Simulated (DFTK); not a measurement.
## CSO under changes of volume

One of the cells (25.353 Å³/atom); the others are scaled copies at fixed shape and fractional positions:

```
S O C
1.0
     3.29399    1.90179    2.02352
    -3.29399    1.90179    2.02352
     0.00000   -3.80357    2.02352
S O C
1 1 1
Direct
  0.54100 0.54100 0.54100
  0.99149 0.99149 0.99149
  0.79770 0.79770 0.79770
```

The cell comes from a database or a generator and needn't be the stable form of this composition.

- Program: DFTK 0.8.2
- Functional: PBEsol
- Potentials or basis: dojo.nc.sr.pbesol.v0_4_1.standard.upf (PBEsol)
- Cutoff: 1143 eV
- k mesh: 7 × 7 × 7
- Occupations: fermi-dirac, width 0.05 eV
- Spin: no spin polarisation

```tsv
volume (Å³/atom)	energy over the lowest point (meV/atom)	pressure (GPa)	gap on the mesh (eV)	largest force (eV/Å)
23.831	12.96	3.6	5.04	1.941
24.338	?	?	?	?
24.845	0.00	0.6	4.95	0.830
25.353	0.22	-0.7	4.90	1.052
25.860	4.34	-1.9	4.85	1.659
26.367	12.01	-3.0	4.81	2.344
26.874	22.90	-3.9	4.76	2.985
```

Q: What does the run at 24.338 Å³/atom give?

A: Energy over the lowest point 4.10 meV/atom; pressure 2.0 GPa; gap on the mesh 5.00 eV; largest force 1.292 eV/Å.

Worked out: A Birch-Murnaghan fit of order 3 (a polynomial in V^(-2/3)) to the other rows has its minimum at 25.07 Å³/atom with B0 = V·E''(V) = 64 GPa and B' = 3.8 at fixed shape and positions, which overstates the stiffness. It gives 4.10 meV/atom at 24.338 Å³/atom, against the run's 4.10, and -dE/dV = 2.0 GPa, against 2.0. A straight line through the other rows of the gap, of slope -2.33 eV per unit of ln V, gives 4.99 eV, against the run's 5.00.

Energies are extrapolated to zero smearing.

Caveats: an odd mesh through Γ misses points on the zone boundary, where band edges often lie; forces of over 1 eV/Å show positions far from the minimum, so gaps and moduli don't describe the material at rest (some runs).

Timing: 7 timed runs behind this (PBEsol single point; inputs of 3 atoms) needed 2.7 to 4.5 min of wall time each (median 2.9 min), on one thread of Intel Xeon Platinum 8488C (Sapphire Rapids). Launch command: `julia --threads=1 run.jl`. The hosts were shared with other jobs.
